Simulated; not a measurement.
The system is Nb2AlC.

```xyz
8
Lattice="3.1226 0.0000 0.0000 -1.5613 2.7042 0.0000 0.0000 0.0000 13.9381" Properties=species:S:1:pos:R:3 pbc="T T T"
Nb    0.0000    1.8028    5.7181
Nb    1.5613    0.9014   12.6871
Nb    1.5613    0.9014    8.2200
Nb    0.0000    1.8028    1.2509
Al    1.5613    0.9014    3.4845
Al    0.0000    1.8028   10.4535
C     0.0000    0.0000    6.9690
C     0.0000    0.0000    0.0000
```

The cell is a database's computed one.

Program: an electronic-structure code. Alike in all runs: task band structure; potentials or basis built-in PAW; no spin polarisation; cell as given; k mesh 10 × 10 × 2; smearing fermi-dirac 0.05 eV.

Task: Order these runs on this cell by their pressure, lowest first.
A. level LDA; cutoff (eV) 420
B. level PBEsol; cutoff (eV) 420
C. level r2SCAN; cutoff (eV) 500

Result: A (-9.6 GPa), B (-6.1 GPa), C (-2.4 GPa).

Caveats: the PAW data sets come from PBE, with cores solved anew for the run's functional, which leaves a small shift of forces and pressure.

Not every run made on this cell is shown here.

Time and hardware: 3 timed runs behind this (inputs of 8 atoms) took 16 to 32 s of wall time each, on 4 threads of AMD EPYC (Zen 3) or Intel Xeon at 2.5 GHz (Skylake/Cascade Lake). The hosts were shared, and the program was a development build.
